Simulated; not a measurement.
## Ionic part of the dielectric constant of TlI, mode by mode

The calculation used an electronic-structure code, DFT PBE+D3(BJ), scalar-relativistic, plane waves, PAW. Settings: 420 eV plane-wave cutoff, Γ-centred 6×6×6 mesh, fixed occupations. No spin polarisation. Phonons by linear response, acoustic sum rule imposed.

The structure is cubic, space group Pm-3m (No. 221). Conventional cell: a = 4.193 Å, b = 4.193 Å, c = 4.193 Å, α = 90.00°, β = 90.00°, γ = 90.00°. Tl (site symmetry m-3m) is surrounded by 8 I at 3.63 Å. I (site symmetry m-3m) is surrounded by 8 Tl at 3.63 Å.

Spin–orbit coupling is left out, which matters for heavy elements. The run warned that the force constants aren't converged on this k mesh, so the frequencies and all that is formed from them are rough.

The primitive cell has V = 73.74 Å³ and ε∞,zz = 7.090. Each polar mode adds Δε = (4.92064×10⁷/V)·S/ν² along z, with S its oscillator strength in e²/amu, ν in cm⁻¹ and V in Å³.

Question: From these modes, find each Δε and ε0,zz.
| ν (cm⁻¹) | S_zz (e²/amu) |
| --- | --- |
| 32.7 | 0.06355 |

Answer:
| ν (cm⁻¹) | Δε |
| --- | --- |
| 32.7 | 39.73 |

The sum is 39.732, so ε0,zz = 46.82; the run's tensor has 46.81.

Question: Where do the longitudinal modes lie for a wave vector along z?

Answer: At 84 cm⁻¹. The Lyddane–Sachs–Teller product Π(ν_LO/ν_TO)² = 6.60 matches ε0/ε∞ = 6.60.

The PBE+D3(BJ) phonon run behind this took 79 s on one thread (processor not recorded). The command was `dft run input.yaml --threads 1 --pin off --max-ram 1228MiB --backend cpu --events-out ev --progress --plain --runs-dir out`. The program was a development build.
